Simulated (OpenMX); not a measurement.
The system is SnS2 (Berndtite-2T).

```
CELL_PARAMETERS angstrom
3.63900 0.00000 0.00000
-1.81950 3.15147 0.00000
0.00000 0.00000 5.86800
ATOMIC_POSITIONS crystal
Sn 0.00000 0.00000 0.00000
S 0.66667 0.33333 0.75000
S 0.33333 0.66667 0.25000
```

Base run:

| Quantity | Value |
| --- | --- |
| Program | OpenMX 3.8.5 |
| Functional | PBE |
| Potentials or basis | OpenMX 2013 PBE set, Sn7.0-s3p2d1, S7.0-s2p2d1, grid cutoff 500 Ry |
| k mesh | 9 × 9 × 5 |
| Occupations | fermi-dirac, width 0.05 eV |
| Spin | no spin polarisation |

Its results: band gap on the k mesh 1.55 eV, indirect (least direct gap 1.96 eV); pressure 6.7 GPa; largest force 0.683 eV/Å.

Q: The run is repeated on the same cell with these changes: functional from PBE to LDA; potentials or basis from OpenMX 2013 PBE set, Sn7.0-s3p2d1, S7.0-s2p2d1, grid cutoff 500 Ry to OpenMX 2013 LDA set, Sn7.0-s3p2d2, S7.0-s2p2d1f1, grid cutoff 500 Ry. What comes out?

A: Band gap on the k mesh 1.25 eV, indirect (least direct gap 1.72 eV); pressure 1.6 GPa; largest force 0.402 eV/Å.

Caveats: spin-orbit coupling is left out, which moves the levels of the heavy elements; the basis of atomic orbitals isn't converged, which shifts pressures, moduli and gaps; this functional lacks dispersion, which binds the layers, so the pressure and a relaxed spacing across them are unreliable (some runs).

Wall-clock times with 3 atoms in the input: PBE band structure, 63 s; LDA band structure, 1.8 min. They ran on one thread of Arm Neoverse V2. Launch command: `openmx SnS2.dat -nt 1 > SnS2.std`. Each time covers all that its run computed. The hosts were shared, so the times are rough.
